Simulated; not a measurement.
H2O on the (111) surface of Si, space group Fd-3m (No. 227) (top face towards +c; held atoms: 1, 2, 3, 4, 5, 6, 7, 8, 9, 10, 11, 12), one molecule per 50.9 Å². Starting structure (random tilt, lowest atom H over a top Si site; the molecule's atoms stand last):

```yaml
crystal:
  lattice:
    - [7.66719, 0.00000, 0.00000]
    - [-3.83359, 6.63998, 0.00000]
    - [0.00000, 0.00000, 25.93826]
  atoms:
    - { symbol: Si, position: [0.66667, 0.33333, 0.30842] }
    - { symbol: Si, position: [0.66667, 0.83333, 0.30842] }
    - { symbol: Si, position: [0.16667, 0.33333, 0.30842] }
    - { symbol: Si, position: [0.16667, 0.83333, 0.30842] }
    - { symbol: Si, position: [0.50000, 0.50000, 0.33859] }
    - { symbol: Si, position: [0.50000, 0.00000, 0.33859] }
    - { symbol: Si, position: [0.00000, 0.50000, 0.33859] }
    - { symbol: Si, position: [0.00000, 0.00000, 0.33859] }
    - { symbol: Si, position: [0.00000, 0.50000, 0.42910] }
    - { symbol: Si, position: [0.00000, 0.00000, 0.42910] }
    - { symbol: Si, position: [0.50000, 0.50000, 0.42910] }
    - { symbol: Si, position: [0.50000, 0.00000, 0.42910] }
    - { symbol: Si, position: [0.83333, 0.66667, 0.45834] }
    - { symbol: Si, position: [0.83333, 0.16667, 0.45834] }
    - { symbol: Si, position: [0.33333, 0.66667, 0.45834] }
    - { symbol: Si, position: [0.33333, 0.16667, 0.45834] }
    - { symbol: Si, position: [0.33333, 0.66667, 0.55144] }
    - { symbol: Si, position: [0.33333, 0.16667, 0.55144] }
    - { symbol: Si, position: [0.83333, 0.66667, 0.55144] }
    - { symbol: Si, position: [0.83333, 0.16667, 0.55144] }
    - { symbol: Si, position: [0.16667, 0.83333, 0.57778] }
    - { symbol: Si, position: [0.16667, 0.33333, 0.57778] }
    - { symbol: Si, position: [0.66667, 0.83333, 0.57778] }
    - { symbol: Si, position: [0.66667, 0.33333, 0.57778] }
    - { symbol: O, position: [0.56913, 0.38184, 0.68228] }
    - { symbol: H, position: [0.66667, 0.33333, 0.67956] }
    - { symbol: H, position: [0.60882, 0.46431, 0.71408] }
```

These are results of an electronic-structure code, DFT PBE+D3(BJ), scalar-relativistic, plane waves, PAW, not measurements. Settings: cutoff 420 eV, Γ-centred mesh 3×3×1 on the computed 27-atom cell, Gaussian smearing of 0.05 eV; no spin polarisation. A dipole correction removes the field between periodic images along c.

E_ads is per molecule, from the clean relaxed slab and the free relaxed molecule; negative means bound; no zero-point or thermal terms, forces under 0.04 eV/Å, and the free molecule is spin-polarised where open-shell. Heights count from the highest slab atom.

**Question.** What does it relax to?

**Answer.** E_ads = -0.85 eV; the molecule stays whole. Final structure after 23 steps:

```xyz
27
Lattice="7.6672 0.0000 0.0000 -3.8336 6.6400 0.0000 0.0000 0.0000 25.9383" Properties=species:S:1:pos:R:3 pbc="T T T"
Si    3.8336    2.2133    8.0000
Si    1.9168    5.5333    8.0000
Si    0.0000    2.2133    8.0000
Si   -1.9168    5.5333    8.0000
Si    1.9168    3.3200    8.7825
Si    3.8336    0.0000    8.7825
Si   -1.9168    3.3200    8.7825
Si    0.0000    0.0000    8.7825
Si   -1.9168    3.3200   11.1301
Si    0.0000    0.0000   11.1301
Si    1.9168    3.3200   11.1301
Si    3.8336    0.0000   11.1301
Si    3.8336    4.4354   11.7855
Si    5.7471    1.0952   11.9534
Si   -0.0001    4.4343   11.8753
Si    1.9201    1.0951   11.9518
Si   -0.0040    4.4515   14.2526
Si    1.9203    0.8966   14.3725
Si    3.8306    4.4945   14.1112
Si    5.7406    0.8970   14.3752
Si   -1.9426    5.3382   15.2534
Si   -0.0031    2.1595   14.6387
Si    1.9355    5.3375   15.2527
Si    3.8298    2.2276   14.7562
O     3.8288    2.7687   16.6650
H     4.6049    3.3996   16.7220
H     3.0562    3.4052   16.7185
```

Each end is the local minimum that its start leads to.

An atom lies near a switch of its D3 coefficient C6 between reference coordination numbers, so the dispersion energy changes steeply there and can make or shift the minimum.

Wall time of the runs, where recorded: PBE+D3(BJ) cell relaxation (2 atoms), 4.2 s on 2 threads of AMD EPYC 7R43 (Zen 3); PBE+D3(BJ) single point (3 runs, 3 to 27 atoms), 5.2 to 38 s each on 2 threads of Arm Neoverse V1; PBE+D3(BJ) relaxation (4 runs, 24 to 27 atoms), 52 s to 17 min each on 2 threads of Arm Neoverse V1. Launch command: `dft run input.yaml --threads 2 --pin off --max-ram 5120MiB --backend cpu --events-out ev --progress --plain --runs-dir out`. Each time covers all that its run computed. The hosts were shared, and the program was a development build.
